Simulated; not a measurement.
Working through a comparison of magnetic orders of CoCN, space group R3m

With the program through its Python package.

Typed at the interpreter:
```pycon
>>> import dft as az
>>> import numpy as np
>>> def count_gap(report):
...     # lowest empty less highest filled band, counting bands; zero where they overlap
...     return max(report.get("gap_by_band_count_ev") or 0.0, 0.0)
...
>>> CELL = [
...     (1.401988, 0.809438, 3.607038),
...     (-2.803976, 1.618877, 7.214076),
...     (0.0, -1.618877, 3.607038),
... ]
>>> ATOMS = [
...     ("Co", (0.997495, 0.498748, 0.997495)),
...     ("C", (0.555122, 0.277561, 0.555122)),
...     ("N", (0.438166, 0.219083, 0.438166)),
...     ("Co", (0.997495, 0.998748, 0.997495)),
...     ("C", (0.555122, 0.777561, 0.555122)),
...     ("N", (0.438166, 0.719083, 0.438166)),
... ]
>>> def build(moments):
...     crystal = az.Crystal(lattice=az.Lattice.of(CELL))
...     for (symbol, position), moment in zip(ATOMS, moments):
...         crystal = crystal.atom(symbol, position, moment=moment or None)
...     return crystal
...
>>> # starting moments in muB, one an atom
>>> orders = {
...     "FM": [3.0, 0, 0, 3.0, 0, 0],
...     "AFM": [3.0, 0, 0, -3.0, 0, 0],
... }
>>> rows = []
>>> for label, moments in orders.items():
...     calculation = (
...         build(moments).calculation()
...         .occupations(az.OccupationsMethod.FERMI_DIRAC, width=0.1)
...         .hubbard("Co", "d", u=5.4, j=0.9)
...         .pseudopotentials("paw")
...         .kpoints(13, 7, 13)
...         .basis(17 * az.Ha)
...         .functional("PBEsol")
...         .spin("collinear")
...         .band_table()
...     )
...     data = calculation.run().report
...     rows.append((label, data["free_energy_ev"], data["magnetization_mub"], data["absolute_magnetization_mub"], max(abs(m) for m in data["site_moments_mub"]), count_gap(data)))
...     print(label, "site moments:", [round(m, 2) for m in data["site_moments_mub"]])
...
RunWarning: iteration 1: there is no memory in which an SCF minimises its free energy, or in which one mixes in the place of another whose close was not accepted (`scf.algorithm`, `scf.convergence.dm_fallback`, `scf.lower_state_search`): it takes a memory limit of about 4.88 GiB, over the 2.69 GiB that it is held to. [...]
RunWarning: the run takes no state from an SCF along what the orbitals of the run's state read of its open shells (or to have them read: on a GPU, or by another smearing), with 2 of the crystal's symmetry operations given up: the memory left no room for the minimisation of its SCF, so that no field was tried
FM site moments: [1.47, 0.03, 0.07, 1.47, 0.03, 0.07]
AFM site moments: [1.28, -0.02, 0.02, -1.28, 0.02, -0.02]
>>> # the same cell with no spin polarisation
>>> plain = (
...     build([0] * len(ATOMS)).calculation()
...     .occupations(az.OccupationsMethod.FERMI_DIRAC, width=0.1)
...     .hubbard("Co", "d", u=5.4, j=0.9)
...     .pseudopotentials("paw")
...     .kpoints(13, 7, 13)
...     .basis(17 * az.Ha)
...     .functional("PBEsol")
...     .band_table()
... )
>>> data = plain.run().report
>>> rows.append(("NM", data["free_energy_ev"], 0.0, 0.0, 0.0, count_gap(data)))
>>> lowest = min(row[1] for row in rows)
>>> rows = [(row[0], 1000 * (row[1] - lowest) / 2, *row[2:]) for row in sorted(rows, key=lambda row: row[1])]
>>> lines = [",".join(["order", "meV/magnetic atom", "net muB", "absolute muB", "largest site muB", "gap by band count eV"])] + [",".join(f"{v:.4f}" if isinstance(v, float) else str(v) for v in row) for row in rows]
>>> print("\n".join(lines))
order,meV/magnetic atom,net muB,absolute muB,largest site muB,gap by band count eV
AFM,0.0000,0.0000,3.1907,1.2774,0.1828
FM,204.6066,3.6516,3.6843,1.4739,0.0000
NM,249.2069,0.0000,0.0000,0.0000,0.0000
>>> with open("orders.csv", "w") as handle:
...     handle.write("\n".join(lines) + "\n")
...
202
>>> print("lowest of these starts:", rows[0][0])
lowest of these starts: AFM
```

In order of energy: antiferro- or ferrimagnetic (+0.0 meV an atom, largest site moment 1.28 μB), ferromagnetic (+68.2 meV an atom, largest site moment 1.47 μB) and non-magnetic (+83.1 meV an atom, largest site moment 0.00 μB). These are the states reached from the starts typed.

What to keep in mind:
- The magnetic order follows from the starting moments and needn't be the lowest.
- A gap by band count of zero or less means overlapping bands, a metal.
- The structure comes from a database of computed cells and needn't be a stable or known phase.
- Gaps and levels are Kohn-Sham values on a finite set of k-points.
- Warnings are shown shortened and without file and line.
- Each row is the state reached from that start at the given structure, not necessarily the lowest of its order; other orders weren't tried.
- Hardware and time: 8.2 min on 1 thread of Intel(R) Xeon(R) 6975P-C (Granite Rapids) (shared host), peak memory 1.9 GiB.
